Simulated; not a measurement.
The system is Si.

```
CELL_PARAMETERS angstrom
0.00000 2.72185 2.72185
2.72185 0.00000 2.72185
2.72185 2.72185 0.00000
ATOMIC_POSITIONS crystal
Si 0.50000 0.50000 0.50000
Si 0.75000 0.75000 0.75000
```

- Program: an electronic-structure code
- Task: relaxation of cell and atoms
- Functional: revPBE
- Dispersion: D3(BJ)
- Potentials or basis: built-in PAW
- Cutoff: 420 eV (not typed: the program's choice for these potentials)
- k mesh: 8 × 8 × 8
- Occupations: fermi-dirac, width 0.05 eV
- Spin: no spin polarisation

At the start: volume 20.16 Å³/atom.

Where does the relaxation end?

It ends after 4 steps and the volume is 19.62 Å³/atom (-2.7 %); space group Fd-3m (No. 227, to 0.05 Å).

The path:
| step | energy change (eV) | largest force (eV/Å) | volume (Å³) |
| --- | --- | --- | --- |
| 1 | 0.0000 | 0.0000 | 40.33 |
| 2 | -0.0077 | 0.0000 | 39.54 |
| 3 | -0.0084 | 0.0000 | 39.23 |
| 4 | -0.0083 | 0.0000 | 39.23 |

Final structure:
```
CELL_PARAMETERS angstrom
0.00000 2.69695 2.69695
2.69695 0.00000 2.69695
2.69695 2.69695 0.00000
ATOMIC_POSITIONS crystal
Si 0.50000 0.50000 0.50000
Si 0.75000 0.75000 0.75000
```

Caveat: the plane-wave basis is chosen anew once the cell has moved, so the energies of steps on either side of that aren't comparable; the PAW data sets come from PBE, with cores solved anew for the run's functional, which leaves a small shift of forces and pressure.

Cost: a run of the revPBE+D3(BJ) cell relaxation behind this (2 atoms in its input) took 1.1 s (wall time) on 2 threads of Intel Xeon 6975P-C (Granite Rapids), with a peak memory of 0.34 GiB. Command: `dft run input.yaml --threads 2 --pin off --max-ram 5632MiB --backend cpu --events-out ev --progress --plain --runs-dir out`. The host was shared with other jobs. The program was a development build.
